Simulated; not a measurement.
**SiS2: LAPW beside PAW**

The same cell of SiS2 is computed with all-electron LAPW, frozen-core PAW and all-electron PAW on datasets made for the crystal, to set the results side by side.

Method: DFT PBE, scalar-relativistic.

## Step 1: The structure to begin with

It takes space group I-42d (No. 122, tetragonal). Conventional cell: a = 5.420 Å, b = 5.420 Å, c = 8.718 Å, α = 90.00°, β = 90.00°, γ = 90.00°. Si (site symmetry -4) has 4 S at 2.13 Å as nearest neighbours. S (site symmetry 2) is surrounded by 2 Si at 2.13 Å.

As a file:

```cif
data_structure
_symmetry_space_group_name_H-M 'I-42d'
_symmetry_Int_Tables_number 122
_cell_length_a 5.4200
_cell_length_b 5.4200
_cell_length_c 8.7180
_cell_angle_alpha 90.000
_cell_angle_beta 90.000
_cell_angle_gamma 90.000
_cell_volume 256.10
loop_
_atom_site_label
_atom_site_type_symbol
_atom_site_symmetry_multiplicity
_atom_site_Wyckoff_symbol
_atom_site_fract_x
_atom_site_fract_y
_atom_site_fract_z
_atom_site_occupancy
Si1 Si 4 a 0.00000 0.00000 0.00000 1
S1 S 8 d 0.22720 0.25000 0.12500 1
```

The file gives the conventional cell by its symmetry; the runs use the cell typed in the input.

The cell is a deposited one (Crystallography Open Database entry 1528804); the temperature and pressure of the measurement aren't taken into account, and nothing was relaxed.

Atoms are numbered in the order of the input: Si1, Si2, S3, S4, S5, S6.

## Step 2: All-electron LAPW

Contents of input.yaml:

```yaml
crystal:
  lattice:
    - [-2.71, 2.71, 4.359]
    - [2.71, -2.71, 4.359]
    - [2.71, 2.71, -4.359]
  atoms:
    - { symbol: Si, position: [0.0, 0.0, 0.0] }
    - { symbol: Si, position: [0.75, 0.25, 0.5] }
    - { symbol: S, position: [0.375, 0.3522, 0.4772] }
    - { symbol: S, position: [0.6478, 0.125, 0.0228] }
    - { symbol: S, position: [0.875, 0.8978, 0.5228] }
    - { symbol: S, position: [0.1022, 0.625, 0.9772] }
kpoints:
  mp_grid: { grid: [5, 5, 6] }
  band_path:
    path:
      - [0.0, 0.0, 0.0]
      - [0.0, 0.0, 0.5]
      - [0.25, 0.25, 0.25]
      - [0.0, 0.5, 0.0]
      - [0.0, 0.0, 0.0]
      - [0.5, 0.5, -0.5]
      - [0.3466284142, 0.6533715858, -0.3466284142]
      - [-0.3466284142, 0.3466284142, 0.3466284142]
      - [0.0, 0.0, 0.0]
    npoints: 8
scf:
  occupations: { method: fermi_dirac, width: 0.03 }
hamiltonian:
  xc: pbe
  pseudopotentials: { kind: all_electron, lapw: { basis_error: 0.001 } }
output:
  forces: true
  stress: true
  eigenvalues: true
  populations: true
  dos: { projected: true, de: 0.2, e_range: [-14, 8] }
```

The program printed:

```text
Warning: crystal.symmetry: narrowed to the stabiliser of the k-point mesh — unitary ops 8 → 2; excluded 6 operations that carry a point of the 5×5×6 mesh (shift [0, 0, 0]) off the mesh (the run samples exactly the mesh kpoints.mp_grid names, as under crystal.symmetry.detect: false, and its converged state has the mesh's symmetry, not the crystal's; ε∞, the Born charges and the force constants of a linear response (`dielectric:` by the response, `phonons.method: dfpt`) are averaged over those of the crystal's operations that the state keeps within a tolerance, where `mesh_tensors`, `unaveraged_element` or `gamma_mean_max_change_ev_ang2` stands beside them; a row that `dielectric.field_direction` solves alone is averaged likewise, with nothing beside; a Γ-centred mesh of equal divisions is mapped onto itself by every operation and keeps the whole group, as does a half-shifted one under kpoints.further_shifts: images)
Si: projections on atomic orbitals take those of the free atom 1s2 2s2 2p6 3s2 3p2, of charge +0.00 (hamiltonian.pseudopotentials.projection_atoms)
S: projections on atomic orbitals take those of the free atom 1s2 2s2 2p6 3s2 3p4, of charge +0.00 (hamiltonian.pseudopotentials.projection_atoms)
LAPW: plane waves up to 8.529 Å⁻¹, error target 1.0e-3 eV per atom; small_component_spin mean_spin; Si in spheres of 1.088 Å, 12 of its electrons in bands, Dirac shells []; S in spheres of 1.043 Å, 14 of its electrons in bands, Dirac shells []
Engine: dft
Pseudopotentials: kind: all_electron
Pseudopotential: Si, LAPW, valence charge 12, Koelling and Harmon's equation, gaussian nucleus
Pseudopotential: S, LAPW, valence charge 14, Koelling and Harmon's equation, gaussian nucleus
Functional definition: PBE
  parameter kappa = 0.804
  parameter beta = 0.06672455060314922
  exchange = pbe_x(kappa = kappa, mu = beta*pi^2/3)
  correlation = pbe_c(beta = beta)
Crystal: 6 atoms, lattice volume = 128.052 Å³
Basis set: ecut = 277.1325319317795 eV, 1339 PW (Γ), FFT grids on a1+a3, a2+a3, a3, exchange–correlation at level 2
Bands: 48, of which v1, the nominal top of the filled ones, is band 40 counted from 1 (39 counted from 0)
Symmetry: 2 space group operations
k-points: 48 of 150 (time reversal used)
Non-local potential: Si, projectors of the file, none
Non-local potential: S, projectors of the file, none
Initial density: superposition of atomic densities (chi_scale 0.1, normalization cell, long waves kept (reshape's long-wave potential 0.04 eV rms))
Initial wavefunctions: plane waves of lowest kinetic energy (no species holds an atomic orbital)
Functional: x = pbe(κ = 0.804, μ = 0.2195149727645171), c = pbe(β = 0.06672455060314922)
iter 1 solved again at ethr=3.15e-3 eV; its pass at ethr=1.00e-1 eV (dr2=2.52e0 eV) is discarded
SCF iter   1: F=—  HF=-59239.655840 eV  |F-HF|=—  |Δ(HF+E_count)|=         —  Δρ=4.22e-2  dr2=2.53e0  ethr=3.15e-3  ⟨swp⟩=2.0  Hψ=16200  notcnv=0
preconditioner: auto → Resta (q_TF=auto, 2.523 Å⁻¹)  ε∞=3.9  [insulator: Δε(μ)=3.483 eV  Ē_g=10.922 eV  σ=0.030 eV  W_gap=1.00  n_scr=34 (ndim 8)  ℏωp=18.6 eV  f_vac=0.060  D(μ)=0.00/eV (n_scr^D=0)  ε∞_Penn≈3.9]
SCF iter   2: F=—  HF=-59239.020921 eV  |F-HF|=—  |Δ(HF+E_count)|=   6.35e-1  Δρ=2.17e-2  dr2=6.05e-1  ethr=3.15e-3  ⟨swp⟩=2.0  Hψ=6432  notcnv=0
iter 3 solved again at ethr=7.29e-5 eV; its pass at ethr=7.56e-4 eV (dr2=5.83e-2 eV) is discarded
SCF iter   3: F=—  HF=-59238.916638 eV  |F-HF|=—  |Δ(HF+E_count)|=   1.04e-1  Δρ=6.31e-3  dr2=5.75e-2  ethr=7.29e-5  ⟨swp⟩=2.0  Hψ=11453  notcnv=0
SCF iter   4: F=—  HF=-59238.921701 eV  |F-HF|=—  |Δ(HF+E_count)|=         —  Δρ=1.04e-3  dr2=1.57e-3  ethr=7.18e-5  ⟨swp⟩=2.0  Hψ=6432  notcnv=0
the basis was enlarged: its passes take 633.7 KiB over the memory plan, 2 of 2 planned eigensolver slots
SCF iter   5: F=—  HF=-59238.923619 eV  |F-HF|=—  |Δ(HF+E_count)|=   1.92e-3  Δρ=3.54e-4  dr2=1.71e-4  ethr=1.96e-6  ⟨swp⟩=3.0  Hψ=6693  notcnv=0
SCF iter   6: F=—  HF=-59238.923901 eV  |F-HF|=—  |Δ(HF+E_count)|=   2.82e-4  Δρ=7.57e-5  dr2=9.48e-6  ethr=2.14e-7  ⟨swp⟩=3.0  Hψ=6813  notcnv=0
SCF iter   7: F=—  HF=-59238.923919 eV  |F-HF|=—  |Δ(HF+E_count)|=   1.80e-5  Δρ=1.59e-5  dr2=3.82e-7  ethr=1.18e-8  ⟨swp⟩=3.0  Hψ=6812  notcnv=0
SCF iter   8: F=-59238.923920 eV  HF=-59238.923920 eV  |F-HF|=1.08e-7  |Δ(HF+E_count)|=   6.93e-7  Δρ=5.91e-6  dr2=4.66e-8  ethr=4.77e-10  ⟨swp⟩=3.0  Hψ=6758  notcnv=0
SCF 1 converged in 8 iterations: F = -59238.923920 eV  dr2 = 4.66e-8
NSCF: frozen V_eff on 65 k-points
SCF converged after 8 iterations
Free energy (F): -59238.923920 eV
Harris-Foulkes:  -59238.923920 eV  (|F-HF|=1.08e-7)
Internal energy: -59238.923920 eV  (E = F + TS)
E sigma→0 (E₀):  -59238.923920 eV
Fermi energy:    6.487725 eV
--- Per-component energies (eV) ---
  E_band       = -6602.868211
  E_kinetic    = 59479.541161
  E_xc         = -3930.097584
  E_electrostatic = -114788.367497  (all electrons and nuclei)
  E_smearing   = -0.000000  (= −TS)
  E_closure    = 0.000000  (closes the sum)
  E_atoms      = -59208.043531  (free atoms, spherical and without spin; not in F)
  Σ components = -59238.923920   (vs F -59238.923920, Δ=0.00e0)
  Basis errors (estimates in eV, not in F): energy 5.6e-4 per atom: plane waves 5.2e-4 (3.1e-4 summed), levels above the bands 2.6e-89, relativity 1.0e-8, radial functions 4.2e-5, core shells 1.2e-10; eigenvalues (radial functions only) 1.7e-6; not estimated: angular momenta, meshes, grids; target (lapw.basis_error) 1.0e-3; muffin-tin radii Si 1.088 Å, S 1.043 Å
--- Forces (eV/Å), atoms counted from 1 ---
  atom   1  Si     0.00000034     0.00000183    -0.00000918
  atom   2  Si     0.00000183     0.00000034    -0.00000918
  atom   3  S      0.23194076     0.00002164     0.00000277
  atom   4  S     -0.00002274    -0.23194210     0.00000620
  atom   5  S     -0.23194210    -0.00002274     0.00000620
  atom   6  S      0.00002164     0.23194076     0.00000277
  max |Σ_I F_I| component: 4.27e-7 eV/Å
--- Stress (GPa, compression-positive) ---
        3.629439       0.000146       0.000003
        0.000146       3.629439       0.000003
        0.000003       0.000003       3.074971
  P = ⅓ Tr σ = 3.4446 GPa (34.446 kbar)
--- Band table (eV; the first three rows and the last of 48) ---
  k-point 0: bands = ["-199.3667", "-199.3667", "-199.3667", "-199.3667", "-144.2128", "-144.2128", "-144.2128", "-144.2128", "-144.1419", "-144.1419", "-144.1419", "-144.1419", "-144.0509", "-144.0509", "-144.0509", "-144.0509", "-129.0982", "-129.0982", "-85.1524", "-85.1523", "-85.1467", "-85.1467", "-85.1466", "-85.1466", "-9.3654", "-6.9130", "-6.9130", "-6.4222", "-3.4091", "0.0867", "0.0867", "0.6846", "0.8779", "1.6102", "3.0470", "3.4860", "3.4860", "4.5387", "4.5387", "4.8706", "7.9667", "9.1614", "9.2749", "10.6230", "10.6230", "11.1665", "12.3820", "12.3820"]
  k-point 1: bands = ["-199.3667", "-199.3667", "-199.3667", "-199.3667", "-144.2128", "-144.2128", "-144.2128", "-144.2128", "-144.1419", "-144.1419", "-144.1419", "-144.1419", "-144.0509", "-144.0509", "-144.0509", "-144.0509", "-129.0982", "-129.0982", "-85.1524", "-85.1523", "-85.1467", "-85.1467", "-85.1466", "-85.1466", "-9.2177", "-7.1352", "-6.9637", "-6.5106", "-3.1773", "-0.5339", "0.2234", "1.0509", "1.4293", "1.5102", "3.3041", "3.4967", "3.5179", "4.1072", "4.4556", "4.5867", "8.3323", "9.5624", "9.6029", "10.4445", "10.6554", "11.3764", "11.8883", "11.9876"]
  k-point 2: bands = ["-199.3667", "-199.3667", "-199.3667", "-199.3667", "-144.2128", "-144.2128", "-144.2128", "-144.2128", "-144.1419", "-144.1419", "-144.1419", "-144.1419", "-144.0509", "-144.0509", "-144.0509", "-144.0509", "-129.0982", "-129.0982", "-85.1524", "-85.1523", "-85.1467", "-85.1467", "-85.1466", "-85.1466", "-8.8061", "-7.6303", "-7.0332", "-6.7554", "-2.6304", "-1.2716", "0.6431", "1.2784", "1.3535", "2.2639", "2.7642", "3.5290", "3.9392", "4.0740", "4.4962", "4.5460", "8.7639", "9.2022", "9.7620", "10.1204", "10.7785", "10.7929", "11.2800", "12.6283"]
  k-point 47: bands = ["-199.3667", "-199.3667", "-199.3667", "-199.3667", "-144.2128", "-144.2128", "-144.2128", "-144.2128", "-144.1419", "-144.1419", "-144.1419", "-144.1419", "-144.0509", "-144.0509", "-144.0509", "-144.0509", "-129.0982", "-129.0982", "-85.1523", "-85.1523", "-85.1467", "-85.1467", "-85.1466", "-85.1466", "-8.2454", "-8.2454", "-7.0252", "-7.0252", "-1.6097", "-1.6097", "0.8851", "0.8851", "2.3956", "2.3956", "2.9310", "2.9310", "3.4656", "3.4656", "4.7334", "4.7334", "8.3059", "8.3059", "8.8237", "8.8237", "10.8625", "10.8625", "12.1489", "12.1489"]
--- Löwdin populations: 6 sites ---
  site symbol       q [e]
     0     Si     13.2614
     1     Si     13.2614
     2      S     16.2401
     3      S     16.2401
     4      S     16.2401
     5      S     16.2401
  spilling = 0.005617 (of n_electrons = 92.000000)
```

Run time: 46 s. Hardware: 2 threads, shared host.

Read from it: pressure 3.44 GPa; gap 2.97 eV, indirect from S to Γ; largest force 0.232 eV/Å.

At the corners of the path (eV, zero at the valence-band top):

| point | band 37 | band 38 | band 39 | band 40 | band 41 | band 42 | band 43 |
| --- | --- | --- | --- | --- | --- | --- | --- |
| Γ | -1.51 | -0.46 | -0.46 | -0.12 | 2.97 | 4.17 | 4.28 |
| X | -0.80 | -0.80 | -0.19 | -0.19 | 3.79 | 3.79 | 4.63 |
| P | -0.61 | -0.61 | -0.50 | -0.50 | 3.93 | 3.93 | 4.53 |
| N | -1.07 | -1.03 | -0.32 | -0.31 | 3.79 | 4.52 | 4.52 |
| Γ | -1.51 | -0.46 | -0.46 | -0.12 | 2.97 | 4.17 | 4.28 |
| M | -1.86 | -1.86 | -0.25 | -0.25 | 3.40 | 3.40 | 3.47 |
| S | -1.63 | -0.73 | -0.68 | 0.00 | 3.31 | 3.82 | 4.07 |
| S0 | -1.63 | -0.73 | -0.68 | 0.00 | 3.31 | 3.82 | 4.07 |
| Γ | -1.51 | -0.46 | -0.46 | -0.12 | 2.97 | 4.17 | 4.28 |

## Step 3: Frozen-core PAW

input.yaml, as its differences from that of step 2:

```diff
@@ -30,3 +30,3 @@
   xc: pbe
-  pseudopotentials: { kind: all_electron, lapw: { basis_error: 0.001 } }
+  pseudopotentials: { kind: paw }
 output:
@@ -35,3 +35,5 @@
   eigenvalues: true
+  efg: { contact_densities: true }
   populations: true
+  bader: true
   dos: { projected: true, de: 0.2, e_range: [-14, 8] }
```

The program printed:

```text
Warning: crystal.symmetry: narrowed to the stabiliser of the k-point mesh — unitary ops 8 → 2; excluded 6 operations that carry a point of the 5×5×6 mesh (shift [0, 0, 0]) off the mesh (the run samples exactly the mesh kpoints.mp_grid names, as under crystal.symmetry.detect: false, and its converged state has the mesh's symmetry, not the crystal's; ε∞, the Born charges and the force constants of a linear response (`dielectric:` by the response, `phonons.method: dfpt`) are averaged over those of the crystal's operations that the state keeps within a tolerance, where `mesh_tensors`, `unaveraged_element` or `gamma_mean_max_change_ev_ang2` stands beside them; a row that `dielectric.field_direction` solves alone is averaged likewise, with nothing beside; a Γ-centred mesh of equal divisions is mapped onto itself by every operation and keeps the whole group, as does a half-shifted one under kpoints.further_shifts: images)
[... 1 set-up line as earlier in the session ...]
Pseudopotentials: kind: paw
Pseudopotential: Si, paw, valence charge 4, recommended cutoff 420 eV (normal)
Pseudopotential: S, paw, valence charge 6, recommended cutoff 420 eV (normal)
[... 5 set-up lines as earlier in the session ...]
Crystal: 6 atoms, lattice volume = 128.052 Å³
Basis set: ecut = 420 eV, 2495 PW (Γ), exchange–correlation on 80×80×80 points (8 copies of the dense FFT grid, shifted against one another)
Bands: 22, of which v1, the nominal top of the filled ones, is band 16 counted from 1 (15 counted from 0)
[... 1 set-up line as earlier in the session ...]
k-points: 48 of 150 (time reversal used)
Non-local potential: Si, projectors of the file, l = 0: 2, l = 1: 2, l = 2: 2
Non-local potential: S, projectors of the file, l = 0: 2, l = 1: 2, l = 2: 2
PAW form: soft (Blöchl's): semilocal exchange-correlation on the pseudo side does not see the compensation charge
PAW one-centre angular grid: Si, 110 points (default); XC on 64 Gauss nodes
PAW one-centre angular grid: S, 110 points (default); XC on 64 Gauss nodes
Initial density: superposition of atomic densities (neutral atoms: chi_scale 0, normalization atom), corrected by the library's trained network
Initial wavefunctions: pseudopotential atomic-orbital guess
[... 1 set-up line as earlier in the session ...]
SCF iter   1: F=—  HF=-4883.561438 eV  |F-HF|=—  |Δ(HF+E_count)|=         —  Δρ=1.21e-3  dr2=1.03e-3  ethr=1.77e-3  ⟨swp⟩=8.1  Hψ=6759  notcnv=0  defer=1
preconditioner: auto → none  [insulator: Δε(μ)=3.019 eV  Ē_g=10.106 eV  σ=0.030 eV  W_gap=1.00  n_scr=14 (ndim 8)  ℏωp=18.6 eV  f_vac=0.000  D(μ)=0.00/eV (n_scr^D=0)  ε∞_Penn≈4.4]
SCF iter   2: F=—  HF=-4883.559315 eV  |F-HF|=—  |Δ(HF+E_count)|=   2.12e-3  Δρ=6.49e-4  dr2=3.50e-4  ethr=3.21e-6  ⟨swp⟩=2.4  Hψ=2324  notcnv=0  defer=32
SCF iter   3: F=—  HF=-4883.559676 eV  |F-HF|=—  |Δ(HF+E_count)|=   3.62e-4  Δρ=2.33e-4  dr2=3.81e-5  ethr=1.09e-6  ⟨swp⟩=2.0  Hψ=1533  notcnv=0  defer=32
SCF iter   4: F=—  HF=-4883.559797 eV  |F-HF|=—  |Δ(HF+E_count)|=   1.21e-4  Δρ=6.33e-5  dr2=4.45e-6  ethr=1.19e-7  ⟨swp⟩=2.1  Hψ=1535  notcnv=0  defer=32
iter 5 did not close the SCF: its close was put off for the readings that it lacked (scf_convergence_deferred on its scf_iter line)
SCF iter   5: F=-4883.559803 eV  HF=-4883.559803 eV  |F-HF|=4.58e-8  |Δ(HF+E_count)|=   5.98e-6  Δρ=8.56e-6  dr2=6.83e-8  ethr=1.39e-8  ⟨swp⟩=2.0  Hψ=1526  notcnv=0  defer=32
SCF iter   6: F=-4883.559803 eV  HF=-4883.559803 eV  |F-HF|=6.61e-10  |Δ(HF+E_count)|=   7.67e-8  Δρ=1.14e-6  dr2=2.39e-9  ethr=2.13e-10  ⟨swp⟩=7.6  Hψ=5181  notcnv=0
SCF 1 converged in 6 iterations: F = -4883.559803 eV  dr2 = 2.39e-9
NSCF: frozen V_eff on 65 k-points
SCF converged after 6 iterations
Free energy (F): -4883.559803 eV
Harris-Foulkes:  -4883.559803 eV  (|F-HF|=6.61e-10)
Internal energy: -4883.559803 eV  (E = F + TS)
E sigma→0 (E₀):  -4883.559803 eV
Fermi energy:    5.570054 eV
--- Per-component energies (eV) ---
  E_band       = -39.878829
  E_kinetic    = 514.986202
  E_local      = -659.309513  (includes V_loc(G=0)·N_el)
  E_nonlocal   = 164.298738
  E_hartree    = 205.460554
  E_xc         = -500.778111
  E_vxc        = -445.769746  (∫ρ·V_xc dr)
  E_paw        = -3426.939139  (= ΣΔE_a)
  E_vpaw       = -25.005957  (= ΣTr[D̂ρ^β])
  E_aug_tail   = 0.000017  (compensation charges beyond the density's cutoff)
  E_ewald      = -1181.278551
  E_smearing   = -0.000000  (= −TS)
  E_closure    = 0.000000  (closes the sum)
  Σ components = -4883.559803   (vs F -4883.559803, Δ=0.00e0)
--- Forces (eV/Å), atoms counted from 1 ---
  atom   1  Si    -0.00001002     0.00000391     0.00000554
  atom   2  Si     0.00000391    -0.00001002     0.00000554
  atom   3  S      0.22902567     0.00001236    -0.00000036
  atom   4  S     -0.00000304    -0.22903235    -0.00000457
  atom   5  S     -0.22903235    -0.00000304    -0.00000457
  atom   6  S      0.00001236     0.22902567    -0.00000036
  max |Σ_I F_I| component: 3.46e-6 eV/Å
--- Stress (GPa, compression-positive) ---
        3.598604       0.000120       0.000019
        0.000120       3.598604       0.000019
        0.000019       0.000019       3.045936
  P = ⅓ Tr σ = 3.4144 GPa (34.144 kbar)
--- PAW observables at the nuclei: V_zz in 10²¹ V/m², potentials from the cell's mean, atoms counted from 1 ---
  atom   1  Si V_zz =    +0.682008   η = 0.0000   by run symmetry: allowed
            electrostatic potential = -1355.171606 V   contact ρ = 12808.464696 e/Å³
  atom   2  Si V_zz =    +0.682008   η = 0.0000   by run symmetry: allowed
            electrostatic potential = -1355.171606 V   contact ρ = 12808.464696 e/Å³
  atom   3  S  V_zz =   -13.578413   η = 0.8259   by run symmetry: allowed
            electrostatic potential = -1631.134894 V   contact ρ = 19768.947545 e/Å³
  atom   4  S  V_zz =   -13.578458   η = 0.8259   by run symmetry: allowed
            electrostatic potential = -1631.134904 V   contact ρ = 19768.947535 e/Å³
  atom   5  S  V_zz =   -13.578458   η = 0.8259   by run symmetry: allowed
            electrostatic potential = -1631.134904 V   contact ρ = 19768.947535 e/Å³
  atom   6  S  V_zz =   -13.578413   η = 0.8259   by run symmetry: allowed
            electrostatic potential = -1631.134894 V   contact ρ = 19768.947545 e/Å³
--- Band table (eV; the first three rows and the last of 48) ---
  k-point 0: bands = ["-10.2861", "-7.8326", "-7.8326", "-7.3421", "-4.3291", "-0.8319", "-0.8319", "-0.2272", "-0.0411", "0.6959", "2.1298", "2.5713", "2.5713", "3.6211", "3.6211", "3.9525", "7.0482", "8.2449", "8.3504", "9.7050", "9.7050", "10.2497"]
  k-point 1: bands = ["-10.1384", "-8.0551", "-7.8832", "-7.4305", "-4.0969", "-1.4510", "-0.6952", "0.1328", "0.5155", "0.5955", "2.3868", "2.5813", "2.6033", "3.1895", "3.5381", "3.6684", "7.4139", "8.6394", "8.6862", "9.5267", "9.7372", "10.4596"]
  k-point 2: bands = ["-9.7268", "-8.5507", "-7.9526", "-7.6751", "-3.5490", "-2.1888", "-0.2755", "0.3600", "0.4381", "1.3504", "1.8470", "2.6130", "3.0233", "3.1558", "3.5791", "3.6296", "7.8458", "8.2822", "8.8437", "9.2012", "9.8620", "9.8735"]
  k-point 47: bands = ["-9.1660", "-9.1660", "-7.9447", "-7.9447", "-2.5266", "-2.5266", "-0.0343", "-0.0343", "1.4781", "1.4781", "2.0156", "2.0156", "2.5502", "2.5502", "3.8166", "3.8166", "7.3877", "7.3877", "7.9059", "7.9059", "9.9435", "9.9435"]
--- Löwdin populations: 6 sites ---
  site symbol       q [e]
     0     Si      3.2856
     1     Si      3.2856
     2      S      6.2286
     3      S      6.2286
     4      S      6.2286
     5      S      6.2286
  spilling = 0.016070 (of n_electrons = 32.000000)
--- Bader charges: 6 sites ---
  site symbol  charge [e]  shift [e]
     0     Si      2.5534     0.0189
     1     Si      2.5534     0.0189
     2      S     -1.2767     0.0095
     3      S     -1.2767     0.0094
     4      S     -1.2767     0.0094
     5      S     -1.2767     0.0095
  estimated error of the sums over rays = 5.7e-4 e
```

It took 30 s on 2 threads, shared host.

Result: pressure 3.41 GPa; gap 2.97 eV, indirect from S to Γ; largest force 0.229 eV/Å; Vzz Si1 0.7, S3 -13.6 (10²¹ V/m²).

| atom | Bader charge (e) | basin volume (Å³) |
| --- | --- | --- |
| Si1 | +2.55 | 6.26 |
| S3 | -1.28 | 28.88 |

[end of part 1 of 2]
